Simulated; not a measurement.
**Calculated field gradients at the nuclei for Li8TiS6**

The cell is a computed structure from the Materials Project (it need not be an observed phase), atoms as given.

```
CELL_PARAMETERS angstrom
6.85209 0.00000 0.00000
-3.42605 5.93409 0.00000
0.00000 0.00000 13.33451
ATOMIC_POSITIONS crystal
Li 0.68185 0.68185 0.26601
Li 0.61983 0.61983 0.63048
Li 0.38017 0.38017 0.13048
Li 0.31815 0.31815 0.76601
Li 0.66667 0.33333 0.90173
Li 0.66667 0.33333 0.40173
Li 0.31815 0.00000 0.26601
Li 0.38017 0.00000 0.63048
Li 0.61983 0.00000 0.13048
Li 0.00000 0.68185 0.76601
Li 0.68185 0.00000 0.76601
Li 0.00000 0.61983 0.13048
Li 0.33333 0.66667 0.40173
Li 0.33333 0.66667 0.90173
Li 0.00000 0.38017 0.63048
Li 0.00000 0.31815 0.26601
Ti 0.00000 0.00000 0.49838
Ti 0.00000 0.00000 0.99838
S 0.68545 0.68545 0.45023
S 0.31455 0.31455 0.95023
S 0.66667 0.33333 0.71642
S 0.00000 0.00000 0.67083
S 0.00000 0.00000 0.17083
S 0.66667 0.33333 0.21642
S 0.31455 0.00000 0.45023
S 0.00000 0.68545 0.95023
S 0.68545 0.00000 0.95023
S 0.33333 0.66667 0.21642
S 0.33333 0.66667 0.71642
S 0.00000 0.31455 0.45023
```

Sites (sets of like atoms) are named by element and the number of their first atom in this list.

Computed with an electronic-structure code: DFT, PBE, plane waves and PAW, scalar-relativistic, 420 eV cutoff, Γ-centred 5×5×2 k-points, Fermi–Dirac smearing 0.02 eV.

C_Q = eQV_zz/h, which is 24.18 MHz for Q = 1 b and V_zz = 10²¹ V/m²; η = (V_xx − V_yy)/V_zz.

6Li: I = 1, Q = -0.8080 mb; ⁴⁹Ti: I = 7/2, Q = 247.0 mb; S-33: I = 3/2, Q = -69.40 mb. Quadrupole moments are those of Pyykkö's year-2017 table.

(1) What field gradients does the calculation give at each kind of site?

Answers

(1) 

```json
{"site": "Li1", "atoms (order as listed)": "1, 4, 7, 10, 11, 16", "first shell": "4 S at 2.43–2.52 Å; also 1 Li at 2.75 Å", "V_xx, V_yy, V_zz (10²¹ V/m²)": "0.025, 0.051, -0.076", "η": "0.34", "C_Q (MHz)": "0.001"}
{"site": "Li2", "atoms (order as listed)": "2, 3, 8, 9, 12, 15", "first shell": "4 S at 2.43–2.66 Å; also 1 Li at 2.75 Å", "V_xx, V_yy, V_zz (10²¹ V/m²)": "-0.056, -0.094, 0.15", "η": "0.26", "C_Q (MHz)": "-0.003"}
{"site": "Li5", "atoms (order as listed)": "5, 6, 13, 14", "first shell": "4 S at 2.44–2.47 Å", "V_xx, V_yy, V_zz (10²¹ V/m²)": "0.020, 0.020, -0.039", "η": "0.00", "C_Q (MHz)": "0.001"}
{"site": "Ti", "atoms (order as listed)": "17, 18", "first shell": "4 S at 2.25–2.30 Å", "V_xx, V_yy, V_zz (10²¹ V/m²)": "-1.03, -1.03, 2.05", "η": "0.00", "C_Q (MHz)": "12.3"}
{"site": "S19", "atoms (order as listed)": "19, 20, 25, 26, 27, 30", "first shell": "1 Ti at 2.25 Å, 4 Li at 2.44–2.46 Å", "V_xx, V_yy, V_zz (10²¹ V/m²)": "0.12, 1.43, -1.55", "η": "0.85", "C_Q (MHz)": "2.60"}
{"site": "S21", "atoms (order as listed)": "21, 24, 28, 29", "first shell": "7 Li at 2.43–2.47 Å", "V_xx, V_yy, V_zz (10²¹ V/m²)": "0.23, 0.23, -0.46", "η": "0.00", "C_Q (MHz)": "0.773"}
{"site": "S22", "atoms (order as listed)": "22, 23", "first shell": "1 Ti at 2.30 Å, 6 Li at 2.52–2.66 Å", "V_xx, V_yy, V_zz (10²¹ V/m²)": "-0.31, -0.31, 0.61", "η": "0.00", "C_Q (MHz)": "-1.03"}
```

An axis of threefold or higher order runs through Li5, Ti, S21 and S22, so V_zz lies along it and η is zero.

With these PAW files V_zz is typically within 2 to 3 % of all-electron values, but misses above 10 % occur on Li.

Timing: the run behind this (30 atoms in its input) took 71 s of wall time on one thread of Arm Neoverse V2. Launch command: `dft run input.yaml --threads 1 --pin off --max-ram 2560MiB --backend cpu --events-out ev --progress --plain --runs-dir out`. The host was shared, and the program was a development build.
